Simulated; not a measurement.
Runs of the program on Ag. It takes space group Fm-3m (No. 225, cubic). The conventional cell has a = 4.085 Å, b = 4.085 Å, c = 4.085 Å, α = 90.00°, β = 90.00°, γ = 90.00°. Around Ag (site symmetry m-3m) lie 12 Ag at 2.89 Å.

| task | level | potentials or basis | spin | U | fixed moment (μB) | cell | k mesh | cutoff (eV) | smearing | start of the occupations | double counting | hubbard projectors | basis error allowed | other keys | gap on the mesh (eV) | pressure (GPa) | moment (μB) |
| --- | --- | --- | --- | --- | --- | --- | --- | --- | --- | --- | --- | --- | --- | --- | --- | --- | --- |
| band structure | r2SCAN+D4+U | all-electron LAPW, inner shells corrected to Dirac's equation | off | Ag d U = 8 eV | - | cell stretched | 11 × 11 × 11 | 200 | fermi-dirac 0.1 eV | auto | fll | atomic | 0.002 eV/atom | scf.occupations.method = fermi_dirac; scf.occupations.width = 0.1 | - | (a) | - |
| elastic constants | r2SCAN+D4+U | all-electron LAPW, non-relativistic | off | Ag d U = 3 eV | - | as given | 14 × 14 × 14 | 239 | fermi-dirac 0.15 eV | auto | fll | atomic | 0.002 eV/atom | - | none | 8.2 | - |
| atomic charges | Slater exchange only | all-electron LAPW, scalar-relativistic | collinear, program default start | - | - | cell strained at random at fixed volume | 11 × 11 × 11 | 266 | tetrahedron | - | - | - | 0.0005 eV/atom | - | none | -1.1 | 0.00 |
| relaxation of cell and atoms | RPBE-LYP | all-electron LAPW, inner shells corrected to Dirac's equation | collinear, ferromagnetic start | - | - | relaxed from: volume scaled by 0.8 | 11 × 11 × 11 | - | fermi-dirac 0.01 eV | - | - | - | 0.0005 eV/atom | - | - | 0.0 | 0.00 |

Problem. Fill in the values left out.

Solution. (a) -8.3.

Caveats: U is the effective U less J, on atomic orbitals that reach past the spheres (some runs); U without spin polarisation on a metal has little footing (some runs); pairwise dispersion overbinds metals, which lowers pressure and volume (some runs); the U is typed as a test and isn't derived for this compound (some runs); a metal's response needs a denser mesh (some runs); the cell is more than 3 GPa from zero pressure, which shifts response properties (some runs); elastic constants of metals need much finer meshes, so these are rough (some runs).

A k mesh can miss the band edges, and the runs leave out spin-orbit coupling on Ag.

A gap of «none» marks a metal or a gap under the smearing width.

The runs don't all hold the same shells in valence.

Runs at the PBE level aren't shown here.

Timing: 4 timed runs behind this took 11 to 96 s of wall time each, on one thread of Intel Xeon 6975P-C (Granite Rapids) or Intel Xeon Platinum 8259CL (Skylake/Cascade Lake). For example: r2SCAN+D4+U band structure, 11 s; RPBE-LYP cell relaxation, 36 s; r2SCAN+D4+U elastic-constant run, 96 s. Launch command: `dft run input.yaml --threads 1 --pin off --max-ram 2560MiB --backend cpu --events-out ev --progress --plain --runs-dir out`. Each time covers all that its run computed. The hosts were shared with other jobs. The program was a development build.
